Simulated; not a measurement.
Runs of the program on YbS. It takes space group Fm-3m (No. 225, cubic). The conventional cell has a = 5.677 Å, b = 5.677 Å, c = 5.677 Å, α = 90.00°, β = 90.00°, γ = 90.00°. Around Yb (site symmetry m-3m) lie 6 S at 2.84 Å. S (site symmetry m-3m) is surrounded by 6 Yb at 2.84 Å.

```csv
task,level,cell,k mesh,q mesh,points for each segment of the path,mesh quality,gap on the mesh (eV),pressure (GPa),moment (μB),relaxed volume (Å³/atom)
phonons,LDA,as given,6 × 6 × 6,2 × 2 × 2,8,not flagged,none,-,0.00,-
relaxation of cell and atoms,HSEsol,relaxed,4 × 4 × 4,-,-,coarse,(b),-,0.00,22.45
relaxation of cell and atoms,BLYP+D3(BJ),relaxed,8 × 8 × 8,-,-,not flagged,-,0.0,0.00,20.79
relaxation of cell and atoms,PBEsol0,relaxed,4 × 4 × 4,-,-,coarse,(a),-,0.00,22.45
band structure,HSEsol,as given,4 × 4 × 4,-,4,coarse,0.88,-,0.00,-
band structure,PBEsol0,as given,4 × 4 × 4,-,4,coarse,1.60,-,0.00,-
relaxation of cell and atoms,PBEsol+D3(BJ),relaxed,8 × 8 × 8,-,-,not flagged,-,0.0,0.00,19.49
relaxation of cell and atoms,LDA,relaxed,8 × 8 × 8,-,-,not flagged,none,0.0,0.00,19.64
```

Alike in all rows: potentials or basis built-in PAW; spin collinear, ferromagnetic start; cutoff (eV) 420; smearing fermi-dirac 0.05 eV.

Q: Fill in the values left out.

A: (a) 1.50; (b) 0.79.

Caveats: some runs use coarse meshes; spin-orbit coupling is left out, which moves the levels of the heavy elements; the PAW data sets come from PBE, with cores solved anew for the run's functional, which leaves a small shift of forces and pressure; the plane-wave basis is chosen anew once the cell has moved, so the energies of steps on either side of that aren't comparable (some runs); without U or exact exchange the f levels are misplaced, which can shift volumes (some runs); the magnetic or orbital state may not be the lowest (some runs); the potentials were made for another functional, which shifts forces and pressure (some runs); the volume moved by -15 % from the deposited cell, more than functionals usually miss (some runs).

A k mesh can miss the band edges, and the runs leave out spin-orbit coupling on Yb.

A gap of «none» marks a metal or a gap under the smearing width.

Not every run made on this cell is shown here.

Timing: 8 timed runs behind this needed 9.4 s to 3.5 min of wall time each (median 63 s), on 2 threads of Arm Neoverse V1 or Arm Neoverse V2. Of these: LDA cell relaxation (2 atoms), 9.4 s; PBEsol+D3(BJ) cell relaxation (2 atoms), 11 s; LDA phonon run, 49 s; HSEsol cell relaxation (2 atoms), 76 s; PBEsol0 band structure (2 atoms), 3 min; HSEsol band structure (2 atoms), 3.5 min. Launch command: `dft run input.yaml --threads 2 --pin off --max-ram 5632MiB --backend cpu --events-out ev --progress --plain --runs-dir out`. This isn't a like-for-like benchmark. The hosts were shared, and the program was a development build.
